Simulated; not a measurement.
## YOF: do energies and stresses tell the same story?

Method: DFT PBE, scalar-relativistic, plane waves, PAW.

Cutoff 420 eV; k points 6×6×4 on the computed 6-atom cell (Γ-centred); Gaussian smearing, width 0.02 eV; no spin polarisation.

Relaxed cell: P4/nmm, a = 3.860 Å, b = 3.860 Å, c = 5.500 Å, α = 90.00°, β = 90.00°, γ = 90.00°, 6 atoms in the primitive cell. Whether it is the stable form of this composition wasn't checked.

Energies at zero smearing and pressures from the stress tensor, at volumes with shape and atoms relaxed:
```tsv
V (Å³/atom)	E − E(first) (meV/atom)	P (GPa)
12.017	0.00	20.80
12.427	-44.57	14.25
12.836	-73.79	8.71
13.246	-89.90	4.01
13.656	-94.92	0.02
14.065	-90.46	-3.38
14.475	-78.08	-6.27
15.021	-51.02	-9.46
```

Problem. Check P = −dE/dV between neighbouring volumes, and get the bulk modulus from the pressures alone.

Solution. With 1 eV/Å³ = 160.2 GPa:
| middle V (Å³/atom) | −ΔE/ΔV (GPa) | mean P (GPa) |
| --- | --- | --- |
| 12.222 | 17.431 | 17.526 |
| 12.632 | 11.426 | 11.481 |
| 13.041 | 6.303 | 6.359 |
| 13.451 | 1.960 | 2.012 |
| 13.861 | -1.741 | -1.683 |
| 14.270 | -4.845 | -4.826 |
| 14.748 | -7.937 | -7.866 |

The two differ by 0.10 GPa at most. The mean of two end pressures misses the average over a step by about ΔV² P″/12, up to 0.09 GPa here; with that taken off 0.02 GPa remains. Around V = 13.656 Å³/atom, the two neighbours give B = −V ΔP/ΔV = 13.656 × 7.39 / 0.819 = 123.2 GPa, against B0 = 122.6 GPa from the Birch–Murnaghan fit of the energies.

Wall time of the runs with 6 atoms in the input, where recorded: PBE fixed-volume relaxation (7 runs), 4.6 to 5.7 s each on one thread of AMD EPYC 9R45 (Zen 5); PBE cell relaxation, 9.8 s on 4 threads of Arm Neoverse V2; PBE single point, 30 s on one thread of Intel Xeon 6975P-C (Granite Rapids). This isn't a like-for-like benchmark. The hosts were shared with other jobs. The program was a development build.
